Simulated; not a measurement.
**TiAl3: the effect of functional**

The system is TiAl3.

```
CELL_PARAMETERS angstrom
-1.91111 1.91111 4.28067
1.91111 -1.91111 4.28067
1.91111 1.91111 -4.28067
ATOMIC_POSITIONS crystal
Ti 0.00000 0.00000 0.00000
Al 0.25000 0.75000 0.50000
Al 0.75000 0.25000 0.50000
Al 0.50000 0.50000 0.00000
```

The cell comes from a database or a generator and needn't be the stable form of this composition.

Alike in all runs:

- Program: an electronic-structure code
- Task: band structure
- Potentials or basis: all-electron LAPW, scalar-relativistic
- Cutoff: 196 eV (chosen from the basis error)
- Basis error allowed: 0.002 eV/atom
- k mesh: 10 × 10 × 10
- Occupations: fermi-dirac, width 0.05 eV
- Spin: no spin polarisation

**Question.** One run gave: pressure 0.2 GPa. Which functional did it use?
A. PBEsol
B. LDA
C. r2SCAN

**Answer.** C.

```tsv
functional	pressure (GPa)
PBEsol	-0.5
LDA	-3.5
r2SCAN	0.2
```

Runs at the PBE level aren't shown here.

Wall times with 4 atoms in the input: LDA band structure, 18 s; PBEsol band structure, 18 s; r2SCAN band structure, 20 s. They ran on 2 threads of Arm Neoverse V2. Each time covers all that its run computed. The hosts were shared with other jobs. The program was a development build.
